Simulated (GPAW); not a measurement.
Runs of GPAW 26.7.0 on CsBr. Symmetry: Fm-3m, No. 225, cubic system. The conventional cell has a = 7.322 Å, b = 7.322 Å, c = 7.322 Å, α = 90.00°, β = 90.00°, γ = 90.00°. Cs (site symmetry m-3m) is surrounded by 6 Br at 3.66 Å. Around Br (site symmetry m-3m) lie 6 Cs at 3.66 Å. The cell comes from a database or a generator and needn't be the stable form of this composition.

```tsv
task	level	potentials or basis	cell	k mesh	cutoff (eV)	smearing	maxiter	k mesh for the Wannier functions	wannier start	wannier functional	wannier space	other keys	mesh quality	gap on the mesh (eV)	pressure (GPa)
Wannier functions	PBE	GPAW PAW data sets (gpaw-data 1.2.1), newer versions, pw	as given	3 × 3 × 3	780	fermi-dirac 0.05 eV	50	3 × 3 × 3	orbitals	var	filled bands	several, not listed	coarse	4.33	(b)
phonons	revTPSS+D3(BJ)	GPAW PAW data sets (gpaw-data 1.2.1), newer versions, pw	atoms relaxed	3 × 3 × 3	510	fermi-dirac 0.05 eV	75	-	-	-	-	several, not listed	coarse	4.84	-0.5
Born charges	TPSS	GPAW PAW data sets (gpaw-data 1.2.1), newer versions, pw	relaxed	3 × 3 × 3	510	fermi-dirac 0.01 eV	150	-	-	-	-	-	coarse	(a)	0.0
Born charges	vdW-DF-cx	GPAW PAW data sets (gpaw-data 1.2.1), pw	atoms relaxed	4 × 4 × 4	510	fermi-dirac 0.01 eV	150	-	-	-	-	-	coarse	4.43	-
density of states	LDA	the program's PAW data sets (release 1.2.1) made for this functional, newer versions, pw	as given	6 × 6 × 6	600	fermi-dirac 0.05 eV	150	-	-	-	-	-	not flagged	3.94	-1.5
```

Alike in all rows: no spin polarisation.

Question: Fill in the values left out.

Answer: (a) 4.78; (b) 0.3.

Caveats: some runs use coarse meshes; spin-orbit coupling is left out, which moves the levels of the heavy elements; the cutoff is short for stress and forces, so pressures can be off by a GPa or more (some runs); the LO-TO splitting is left out (some runs); the PAW data sets were made with another functional, which shifts forces and pressure a little (some runs).

A k mesh can miss the band edges, and the runs leave out spin-orbit coupling on Br, Cs.

Timing: 5 timed runs behind this took 79 s to 10 min of wall time each (median 1.7 min), on one thread of Arm Neoverse V1. Of these: revTPSS+D3(BJ) phonon run, 99 s. The hosts were shared with other jobs, which can slow a run.
